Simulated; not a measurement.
## Mn3Si: relaxation of cell and atoms with revPBE+D3(BJ)

The system is Mn3Si.

```xyz
4
Lattice="0.0000 2.8610 2.8610 2.8610 0.0000 2.8610 2.8610 2.8610 0.0000" Properties=species:S:1:pos:R:3 pbc="T T T"
Mn    4.2915    4.2915    4.2915
Mn    1.4305    1.4305    1.4305
Mn    2.8610    2.8610    2.8610
Si    0.0000    0.0000    0.0000
```

```
Program             : unnamed code
Task                : relaxation of cell and atoms
Functional          : revPBE
Dispersion          : D3(BJ)
Potentials or basis : built-in PAW
Cutoff              : 420 eV (not typed: the program's choice for these potentials)
k mesh              : 8 × 8 × 8
Occupations         : fermi-dirac, width 0.05 eV
Spin                : collinear spin, ferromagnetic start
Starting moments    : [4.0, 4.0, 4.0, 0.0] μB
```

| Quantity | Value |
| --- | --- |
| Relaxed volume | 10.81 Å³/atom |
| Relaxed cell | a = 3.940 Å, b = 3.940 Å, c = 3.940 Å, α = 60.00°, β = 60.00°, γ = 60.00° |
| Space group after relaxing (to 0.05 Å) | Fm-3m (No. 225) |
| Energy gained by relaxing | 45.6 meV/atom |
| Ionic steps | 5 |
| Pressure after relaxing | 0.0 GPa |
| Net moment | 1.03 μB per cell |
| Absolute moment | 3.93 μB per cell |
| Site moments | Mn -0.68, +2.31; Si +0.03 μB |

Step by step:
```
step  energy change (eV)  largest force (eV/Å)  volume (Å³)
   1              0.0000                0.0000        46.84
   2             -0.1615                0.0000        44.44
   3             -0.1836                0.0000        43.09
   4             -0.1839                0.0000        43.25
   5             -0.1822                0.0000        43.25
```

Final structure:
```xyz
4
Lattice="0.0000 2.7861 2.7861 2.7861 0.0000 2.7861 2.7861 2.7861 0.0000" Properties=species:S:1:pos:R:3 pbc="T T T"
Mn    4.1792    4.1792    4.1792
Mn    1.3931    1.3931    1.3931
Mn    2.7861    2.7861    2.7861
Si    0.0000    0.0000    0.0000
```

Wall time 12 s on 2 threads of Intel(R) Xeon(R) Platinum 8488C (Sapphire Rapids), on a shared host, peak memory 0.47 GiB.

Caveat: the plane-wave basis is chosen anew once the cell has moved, so the energies of steps on either side of that aren't comparable; the PAW data sets come from PBE, with cores solved anew for the run's functional, which leaves a small shift of forces and pressure; the starting moments weren't kept.
